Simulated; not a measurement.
## Random displacements in Al₂O₃

Theory: DFT PBE, scalar-relativistic, plane waves, PAW. Settings: plane waves to 420 eV, k-mesh 6×4×8 (Γ-centred), Gaussian smearing 0.05 eV. No spin polarisation. Energies are free energies at this smearing, counted from the undisturbed cell; pressure is positive in compression.

The starting cell (relaxed at this level; this form isn't the usual structure):

```xyz
10
Lattice="4.7122 0.0000 0.0000 0.0000 9.7035 0.0000 0.0000 0.0000 3.0257" Properties=species:S:1:pos:R:3 pbc="T T T"
Al    2.0344    3.1979    1.5129
Al    2.6777    6.5057    1.5129
Al    4.3905    1.6539    0.0000
Al    0.3216    8.0496    0.0000
O     3.5556    2.2023    1.5129
O     0.0000    0.0000    0.0000
O     3.5127    7.0541    0.0000
O     1.1995    2.6494    0.0000
O     1.1566    7.5012    1.5129
O     2.3561    4.8518    1.5129
```

The atoms are displaced (Å, in the unstrained cell):

| atom | ux | uy | uz |
| --- | --- | --- | --- |
| Al1 | -0.076 | 0.040 | -0.044 |
| Al2 | 0.059 | 0.065 | 0.086 |
| Al3 | 0.146 | -0.001 | 0.123 |
| Al4 | 0.067 | -0.091 | -0.073 |
| O5 | -0.078 | -0.015 | -0.082 |
| O6 | 0.150 | 0.058 | 0.004 |
| O7 | -0.025 | 0.053 | 0.069 |
| O8 | -0.146 | -0.043 | -0.123 |
| O9 | -0.120 | -0.212 | -0.060 |
| O10 | 0.024 | 0.146 | 0.099 |

Strain (Voigt, engineering shear): (0.0049, -0.0039, -0.0038, 0.0097, -0.0759, 0.0098).

Question: What are the energy change, the stress and the forces?

Answer: ΔE = 194.6 meV/atom; stress (xx, yy, zz, yz, xz, xy; compression positive) (4.75, 1.48, 0.95, -0.24, 4.74, 5.18) GPa; gap on the mesh 2.91 eV.
```tsv
atom	Fx (eV/Å)	Fy	Fz
Al1	1.59	1.05	-0.05
Al2	-0.55	0.86	-1.47
Al3	-6.23	-1.16	-0.27
Al4	-1.35	2.63	-0.30
O5	0.19	0.18	0.64
O6	0.79	-4.36	-0.29
O7	0.54	1.07	0.76
O8	5.02	4.37	-0.17
O9	1.08	0.72	1.32
O10	-1.07	-5.35	-0.18
```

Cost: 1 run of about 1.9 core-minutes, on Intel Xeon Processor @ 2.50GHz (Skylake/Cascade Lake) (shared hosts).